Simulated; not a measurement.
Point defect: Pb on a Mg site in MgS

All numbers below come from DFT PBE, scalar-relativistic, plane waves, PAW. Run with 420 eV cutoff, 2×2×2 k-mesh, shifted by half a step, Gaussian smearing of 0.01 eV, collinear spin in charge +1 alone.

Host crystal, relaxed:

```yaml
crystal:
  lattice:
    - [0.00000, 2.84861, 2.84861]
    - [2.84861, 0.00000, 2.84861]
    - [2.84861, 2.84861, 0.00000]
  atoms:
    - { symbol: Mg, position: [0.00000, 0.00000, 0.00000] }
    - { symbol: S, position: [0.75000, 0.75000, 0.75000] }
```

Supercell of 32 atoms, rows in host cell vectors: 1 1 1; 1 1 -3; -3 1 1. Atoms relax at the host's cell, keeping the symmetry that the supercell leaves at the site. The cell is small, so energies carry finite-size errors of tenths of an eV. The host's Kohn–Sham gap is 3.37 eV. Atoms are taken from and returned to the elements' standard states. Charged cells are corrected for image charges with the computed static dielectric tensor (mean 6.7) and aligned with the host's potential at far atoms (alignment terms reach 0.65 eV; the program doubts the alignment in some charges, where it is up to 0.65 eV). No band-filling term is added, and the Fermi level counts from the host's valence band top.

Spin-orbit coupling is left out, which matters for the bands and energies of heavy elements.

Defect: Pb on a Mg site at (0.000, 0.000, 0.000) of the host cell.

Task: What is the formation energy of the neutral defect?

Result: 2.67 eV.

Task: Does the neutral defect carry a moment, and how do its surroundings relax?

Result: The neutral run had no spin polarisation, so a moment wasn't tested. The nearest neighbours before are 4 S at 2.47 Å; after relaxation the atoms near the site are 4 S at 2.80 Å; the largest move is 0.33 Å.

Task: Charges +2, +1, 0 were computed. Which is stable where in the gap?

Result: Among the charges computed the stable one is +2 at the valence band top, changing to +1 at 0.21 eV, changing to 0 at 0.89 eV. Levels between neighbouring charges: (+2/+1) 0.21 eV, (+1/0) 0.89 eV.

Timing: 7 of the runs behind this took 3.5 to 99 s of wall time each (median 25 s), on 1 to 10 threads of Arm Neoverse V1 or Intel Xeon Platinum 8259CL (Skylake/Cascade Lake), where recorded. For example: PBE single point, 11 s on 4 threads; PBE relaxation (3 runs), 42 to 99 s each on 4 threads. Launch command of the longest: `dft run input.yaml --threads 4 --pin off --max-ram 6144MiB --backend cpu --events-out ev --progress --plain --runs-dir out`. Each time covers all that its run computed. Some machines were shared with other jobs. The program was a development build.
